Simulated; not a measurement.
## HgI2 under changes of volume

One of the cells (40.746 Å³/atom); the others are scaled copies at fixed shape and fractional positions:

```xyz
6
Lattice="2.3668 -3.7041 0.0000 2.3668 3.7041 0.0000 0.0000 0.0000 13.9430" Properties=species:S:1:pos:R:3 pbc="T T T"
Hg    2.3668    1.1750    7.0259
Hg    2.3668   -1.1750    0.0544
I     2.3668   -0.6897    5.1742
I     2.3668    0.6897   12.1457
I     2.3668    3.0418    8.8789
I     2.3668   -3.0418    1.9074
```

- Program: an electronic-structure code
- Functional: PBEsol
- Potentials or basis: all-electron LAPW, scalar-relativistic
- Cutoff: 299 eV (chosen from the basis error)
- Basis error allowed: 0.001 eV/atom
- k mesh: 7 × 7 × 2
- Occupations: fermi-dirac, width 0.05 eV
- Spin: no spin polarisation

```csv
volume (Å³/atom),energy over the lowest point (meV/atom),pressure (GPa),gap on the mesh (eV),largest force (eV/Å)
38.301,11.76,1.8,2.08,0.641
39.116,4.38,1.1,2.07,0.435
39.931,0.61,0.4,2.06,0.250
40.746,0.00,-0.2,2.04,0.099
41.561,?,?,?,?
42.376,6.86,-1.1,2.00,0.275
43.191,13.69,-1.5,1.98,0.407
```

Question: What does the run at 41.561 Å³/atom give?

Answer: Energy over the lowest point 2.20 meV/atom; pressure -0.7 GPa; gap on the mesh 2.02 eV; largest force 0.133 eV/Å.

Worked out: A Birch-Murnaghan fit of order 3 (a polynomial in V^(-2/3)) to the other rows has its minimum at 40.50 Å³/atom with B0 = V·E''(V) = 28 GPa and B' = 5.3 at fixed shape and positions, which overstates the stiffness. It gives 2.20 meV/atom at 41.561 Å³/atom, against the run's 2.20, and -dE/dV = -0.7 GPa, against -0.7. A parabola through the other rows of the gap, of slope -1.01 eV per unit of ln V there, gives 2.02 eV, against the run's 2.02.

Energies are extrapolated to zero smearing.

Caveats: spin-orbit coupling is left out, which moves the levels of the heavy elements; an odd mesh through Γ misses points on the zone boundary, where band edges often lie; this functional lacks dispersion, which binds the layers, so the pressure and a relaxed spacing across them are unreliable.

Run times: 7 timed runs behind this (PBEsol single point; inputs of 6 atoms) took 86 to 99 s of wall time each (median 94 s), on 4 threads of Intel Xeon Platinum 8375C (Ice Lake). Launch command: `dft run input.yaml --threads 4 --pin off --max-ram 12288MiB --backend cpu --events-out ev --progress --plain --runs-dir out`. The hosts were shared with other jobs. The program was a development build.
